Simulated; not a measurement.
Runs of the program on BiRh. The structure is hexagonal, space group P6_3/mmc (No. 194). Conventional cell: a = 4.094 Å, b = 4.094 Å, c = 5.663 Å, α = 90.00°, β = 90.00°, γ = 120.00°. Around Bi (site symmetry -6m2) lie 6 Rh at 2.76 Å. Rh (site symmetry -3m) is surrounded by 6 Bi at 2.76 Å and 2 Rh at 2.83 Å.

```csv
level,gap on the mesh (eV),pressure (GPa),relaxed volume (Å³/atom)
PBEsol,none,0.0,(a)
PBEsol+D4,none,0.0,20.18
PBEsol+D3(BJ),none,0.0,19.92
PBEsol+D3(BJ)-ATM,none,0.0,20.03
```

Alike in all rows: task relaxation of cell and atoms; potentials or basis built-in PAW; no spin polarisation; cell relaxed; k mesh 8 × 8 × 5; cutoff (eV) 420; smearing fermi-dirac 0.05 eV.

Q: Estimate the missing entries.

A: (a) 20.62.

Caveats: the plane-wave basis is chosen anew once the cell has moved, so the energies of steps on either side of that aren't comparable; spin-orbit coupling is left out, which moves the levels of the heavy elements; the PAW data sets come from PBE, with cores solved anew for the run's functional, which leaves a small shift of forces and pressure; pairwise dispersion overbinds metals, which lowers pressure and volume (some runs).

A k mesh can miss the band edges, and the runs leave out spin-orbit coupling on Bi, Rh.

A gap of «none» marks a metal or a gap under the smearing width.

Cost: 4 timed runs behind this (inputs of 4 atoms) took 21 to 27 s of wall time each, on one thread of Intel Xeon at 2.3 GHz. Among them: PBEsol+D4 cell relaxation, 21 s; PBEsol+D3(BJ) cell relaxation, 24 s; PBEsol cell relaxation, 27 s. The times give a sense of scale, and aren't a controlled comparison. The hosts were shared, and the program was a development build.
